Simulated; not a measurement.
The system is YbTlS2.

```
Tl Yb S
1.0
     2.04585    1.18117    6.75263
    -2.04585    1.18117    6.75263
     0.00000   -2.36234    6.75263
Tl Yb S
1 1 2
Direct
  0.50000 0.50000 0.50000
  0.00000 0.00000 0.00000
  0.74229 0.74229 0.74229
  0.25771 0.25771 0.25771
```

The cell is a database's computed one.

Base run:

| Property | Result |
| --- | --- |
| Program | unnamed code |
| Functional | PBEsol |
| Potentials or basis | all-electron LAPW, scalar-relativistic |
| Cutoff | 215 eV (chosen from the basis error) |
| Basis error allowed | 0.002 eV/atom |
| k mesh | 8 × 8 × 8 |
| Occupations | fermi-dirac, width 0.05 eV |
| Spin | collinear spin, ferromagnetic start |
| Starting moments | [0.0, 1.0, 0.0, 0.0] μB |

Its results: pressure -2.1 GPa; net moment 0.40 μB per cell; site moments Tl +0.01; Yb +0.34; S +0.02 μB; largest force 0.800 eV/Å.

Question: The run is repeated on the same cell with these changes: functional from PBEsol to LDA. What comes out?

Answer: Pressure -4.2 GPa; net moment 0.36 μB per cell; site moments Tl +0.01; Yb +0.31; S +0.02 μB; largest force 0.834 eV/Å.

LDA binds more tightly than PBEsol, so the same cell stands under less pressure.

Caveats: an open f shell can end in a state above the lowest.

Wall-clock times with 4 atoms in the input: PBEsol band structure, 55 s; LDA band structure, 58 s. They ran on 4 threads of Intel Xeon 6975P-C (Granite Rapids). Launch command: `dft run input.yaml --threads 4 --pin off --max-ram 12288MiB --backend cpu --events-out ev --progress --plain --runs-dir out`. Each time covers all that its run computed. The hosts were shared, and the program was a development build.
